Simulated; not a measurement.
**Band structure of ZrAg**

```
Zr Ag
1.0
     3.48253    0.00000    0.00000
     0.00000    3.48253    0.00000
     0.00000    0.00000    6.60141
Zr Ag
2 2
Cartesian
  1.7413 0.0000 0.9498
  0.0000 1.7413 5.6516
  1.7413 0.0000 4.0505
  0.0000 1.7413 2.5509
```

Atom numbers follow the list: Zr1, Zr2, Ag3, Ag4.

The cell is the one relaxed in the Materials Project (mp-11239), not relaxed further here; entries there can be hypothetical.

The calculation used DFT, LDA, all-electron LAPW, scalar-relativistic.

The runs use a Γ-centred 11×11×6 k mesh, Fermi–Dirac smearing of 0.05 eV, basis error target 0.5 meV/atom, no spin polarisation.

Points in fractions of the reciprocal vectors of this cell: Γ (0, 0, 0), X (0, 0.5, 0), M (0.5, 0.5, 0), Z (0, 0, 0.5), R (0, 0.5, 0.5), A (0.5, 0.5, 0.5). The path joins them by straight lines in the order Γ–X–M–Γ–Z–R–A–Z–X; legs that retrace an earlier one aren't tabulated. Energies are in eV from the Fermi level.

**Question.** Is there a gap?

**Answer.** none: bands cross the Fermi level, a metal.

**Question.** List the levels between -5 and 3.5 eV at the symmetry points.

**Answer.** 
Γ: -4.87, -4.79, -4.54 (×2), -4.11, -3.53, -2.12, -1.47, 0.77 (×2), 1.08, 1.67, 2.17, 3.31 (×2)
X: -4.74 (×2), -4.19 (×2), -2.86 (×2), -1.47 (×2), 0.70 (×2), 0.73 (×2), 1.38 (×2)
M: -4.93 (×2), -4.65 (×2), -4.22 (×2), -2.20 (×2), -1.73 (×2), 0.57 (×2), 1.95 (×2), 2.57 (×2)
Z: -4.87, -4.64, -4.52 (×2), -4.12, -1.91, -1.41, 1.08, 1.11 (×2), 2.19, 2.21 (×2), 2.67, 3.47
R: -4.86 (×2), -4.81 (×2), -4.25 (×2), -3.08 (×2), -1.15 (×2), -0.24 (×2), 0.67 (×2), 1.52 (×2)
A: -4.90 (×2), -4.66 (×2), -4.22 (×2), -2.38 (×2), -1.16 (×2), -0.85 (×2), 1.65 (×2)

Run time: the run behind this (4 atoms in its input) took 3.1 min of wall time on one thread of Arm Neoverse V2. The command was `dft run input.yaml --threads 1 --pin off --max-ram 4096MiB --backend cpu --events-out ev --progress --plain --runs-dir out`. The host was shared, and the program was a development build.
